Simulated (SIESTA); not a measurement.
A run of SIESTA 5.4.2 is set up as follows.

File Te2Pd.fdf:

```
SystemName                      Merenskyite
SystemLabel                     Te2Pd
NumberOfSpecies                 2
NumberOfAtoms                   3
%block ChemicalSpeciesLabel
  1  52 Te
  2  46 Pd
%endblock ChemicalSpeciesLabel

LatticeConstant                 1.0 Ang
%block LatticeVectors
     4.1117090000    -0.0001030000    -0.0000390000
    -2.0559440000     3.5607930000     0.0000390000
    -0.0000500000     0.0000290000     5.3211540000
%endblock LatticeVectors
AtomicCoordinatesFormat         Fractional
%block AtomicCoordinatesAndAtomicSpecies
     0.6666780000     0.3333220000     0.7369020000  1  Te
     0.3333210000     0.6666790000     0.2630980000  1  Te
    -0.0000010000     0.0000000000     0.0000000000  2  Pd
%endblock AtomicCoordinatesAndAtomicSpecies

%block kgrid.MonkhorstPack
    6   0   0  0.0
    0   6   0  0.0
    0   0   4  0.0
%endblock kgrid.MonkhorstPack
XC.Functional                   GGA
XC.Authors                      PBE
PAO.BasisSize                   DZP
PAO.EnergyShift                 0.003 Ry
Mesh.Cutoff                     1200 Ry
OccupationFunction              FD
ElectronicTemperature           0.05 eV
MaxSCFIterations                120
SCF.MustConverge                false
SCF.Mixer.Method                Pulay
SCF.Mixer.Weight                0.25
SCF.Mixer.History               8
SCF.DM.Tolerance                1.0e-05
SCF.H.Tolerance                 1.0e-04 eV
WriteForces                     true
Charge.Mulliken                 end
MD.TypeOfRun                    FC
FC.First                        1
FC.Last                         3
FC.Displacement                 0.04 Bohr
%block PolarizationGrids
  14 4 3
  4 14 3
  4 4 10
%endblock PolarizationGrids
BornCharge                      true
%block PAO.Basis
  Te 4
  n=5 0 2
    5.635 0.000
  n=5 1 2
    7.297 0.000
  n=4 2 2
    3.260 0.000
  n=5 2 1
    7.297
  Pd 5
  n=4 0 2
    2.822 0.000
  n=5 0 2
    8.721 0.000
  n=4 1 2
    3.234 0.000
  n=5 1 1
    8.721
  n=4 2 2
    5.877 0.000
%endblock PAO.Basis
```

File vibra.fdf:

```
SystemLabel                     Te2Pd
NumberOfAtoms                   3
LatticeConstant                 1.0 Ang
%block LatticeVectors
     4.1117090000    -0.0001030000    -0.0000390000
    -2.0559440000     3.5607930000     0.0000390000
    -0.0000500000     0.0000290000     5.3211540000
%endblock LatticeVectors
AtomicCoordinatesFormat         NotScaledCartesianAng
%block AtomicCoordinatesAndAtomicSpecies
     2.0558577216     1.1868433467     3.9211560240 1 127.6000
    -0.0001488893     2.3738792142     1.3999979761 1 127.6000
    -0.0000041117     0.0000000001     0.0000000000 2 106.4200
%endblock AtomicCoordinatesAndAtomicSpecies
SuperCell_1                     0
SuperCell_2                     0
SuperCell_3                     0
AtomicDispl                     0.04 Bohr
BandLinesScale                  ReciprocalLatticeVectors
%block BandLines
  1  0.0 0.0 0.0  \Gamma
%endblock BandLines
```

Potentials or basis: PseudoDojo 0.4 standard (PBE files), DZP (energy shift 0.003 Ry; two zetas on semicore shells).

Launch:

```bash
$ siesta < Te2Pd.fdf > Te2Pd.out 2>&1
$ vibra < vibra.fdf > vibra.out
```

(1) Predict the highest phonon frequency at Γ, LO-TO splitting left out.

Results:

(1) 186 cm⁻¹.

The SIESTA run behind this (3 atoms in its input) took 21 min on one thread of Intel Xeon 6975P-C (Granite Rapids). The host was shared, so the time is rough.
